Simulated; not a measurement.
SrLu2O4: ¹⁷⁶Lu nuclear quadrupole resonance

Cell: a Materials Project structure (computed, not necessarily an observed phase), atoms as given.

```cif
data_SrLu2O4
_symmetry_space_group_name_H-M 'Fd-3m:1'
_symmetry_Int_Tables_number 227
_cell_length_a 9.5470
_cell_length_b 9.5470
_cell_length_c 9.5470
_cell_angle_alpha 90.000
_cell_angle_beta 90.000
_cell_angle_gamma 90.000
loop_
_atom_site_label
_atom_site_type_symbol
_atom_site_symmetry_multiplicity
_atom_site_Wyckoff_symbol
_atom_site_fract_x
_atom_site_fract_y
_atom_site_fract_z
Sr Sr 8 b 0.0000 0.0000 0.5000
Lu Lu 16 c 0.3750 0.3750 0.1250
O O 32 e 0.3935 0.6065 0.1065
```

One atom of each set is listed; the run and its k-mesh use a cell of 14 atoms with edges of 6.75, 6.75, 6.75 Å.

Computed with an electronic-structure code: DFT, PBE, plane waves and PAW, scalar-relativistic, 420 eV cutoff, Γ-centred 4×4×4 k-points, Fermi–Dirac smearing 0.02 eV.

¹⁷⁶Lu: I = 7, Q = 4970 mb (year-2017 value). Static lattice, zero field.

Q: At which frequencies do the ¹⁷⁶Lu NQR lines lie?

A: The lines follow from diagonalising the quadrupole Hamiltonian.

```tsv
site	atoms	V_zz (10²¹ V/m²)	C_Q (MHz)	η	line frequencies (MHz)
Lu	4	-22.3	-2677	0.00	22.1, 66.2, 110.3, 154.5, 198.6, 242.7, 286.9
```

Q: And for ¹⁷⁵Lu (I = 7/2, Q = 3490 mb) on Lu?

A: C_Q scales with Q to -1880 MHz, with lines at 134.3, 268.6, 402.9 MHz.

An axis of threefold or higher order runs through Lu, so V_zz lies along it and η is zero.

At this cell the PBE pressure is 6 GPa, so with PBE the cell would grow if it were relaxed. The entry's cell may itself be off. The largest force is 0.6 eV/Å, so the atoms aren't at the calculated equilibrium and relaxing them would move these values. Without spin–orbit coupling the gradients at and beside Lu can be off by some per cent, at some sites by more.

Timing: the run behind this (14 atoms in its input) needed 26 s of wall time on one thread of Arm Neoverse V1. Launch command: `dft run input.yaml --threads 1 --pin off --max-ram 2560MiB --backend cpu --events-out ev --progress --plain --runs-dir out`. The host was shared, so the time is rough. The program was a development build.
